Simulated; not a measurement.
**Two inputs for K₂FeCuC₆N₆**

Cell: an entry of the Crystallography Open Database (COD) whose atoms were relaxed with PBE, the cell held.

Space group Fm-3m (No. 225); a = 9.9900 Å.

```csv
site,Wyckoff,site symmetry,x,y,z
K,8c,-43m,0.2500,0.2500,0.2500
Fe,4a,m-3m,0.0000,0.0000,0.0000
Cu,4b,m-3m,0.5000,0.5000,0.5000
C,24e,4m.m,0.1828,0.5000,0.5000
N,24e,4m.m,0.2998,0.5000,0.5000
```

One atom of each set is listed; the run and its k-mesh use a cell of 16 atoms with edges of 7.06, 7.06, 7.06 Å.

Reference run. The numbers come from a DFT calculation (PBE, plane waves and PAW, scalar-relativistic, collinear spin, 420 eV cutoff, Γ-centred 6×6×6 k-points, Fermi–Dirac smearing 0.05 eV). Start moments as typed (μB): 3 on each Fe, none on the rest.

Task: The input is changed as follows: `total_charge`: not typed → 1; `scf.initial_density.chi_scale`: not typed → 0.1. What happens to V_zz (10²¹ V/m²) and η?

Result: 

| site | V_zz reference | η reference | V_zz changed | η changed |
| --- | --- | --- | --- | --- |
| Fe | 0.00 | – | 0.00 | – |
| Cu | 0.00 | – | 0.00 | – |
| C | -5.41 | 0.00 | -5.14 | 0.00 |
| N | -4.85 | 0.00 | -3.52 | 0.00 |

The largest change of V_zz is on N, from -4.85 to -3.52. In per cent, |V_zz| changes by -5 on C, -27 on N (all sites that start above 2). Other sites without a gradient aren't listed. The changed cell holds a charge of +1 on a uniform background, so it isn't the neutral crystal. At these positions, which the reference run relaxed to, the changed run has forces up to 0.4 eV/Å, so its atoms aren't at their own equilibrium. The absolute magnetisation of the cell goes from 1.1 to 2.2 μB.

On the reference run: At this cell the PBE pressure is 7 GPa, so with PBE the cell would grow if it were relaxed. The run finds no gap above 0.1 eV (a metal, or nearly one), so the gradients can move by 10 % or more with the k-mesh. Semilocal functionals can leave a metal where correlation in the d or f shell opens a gap in the real compound, and that would change the values at and beside Cu and Fe. The database entry as given showed forces above 3 eV/Å or a pressure above 30 GPa, though relaxing it moves no atom far. The run lost most of its start moments on Fe; a state with other moments may lie lower. All moments are parallel here, as the start or the cell imposes; many such compounds order antiparallel, where fields and spin densities carried over to other atoms largely cancel. The magnetic order is the one that the run reached from its start moments, not necessarily the measured one (the real compound may not order at all).

Timing: of two timed runs behind this (inputs of 16 atoms), the shorter took 86 s of wall time and the longer 3.4 min, on one thread of Arm Neoverse V2. Launch command: `dft run input.yaml --threads 1 --pin off --max-ram 3072MiB --backend cpu --events-out ev --progress --plain --runs-dir out`. The hosts were shared, so the times are rough. The program was a development build.
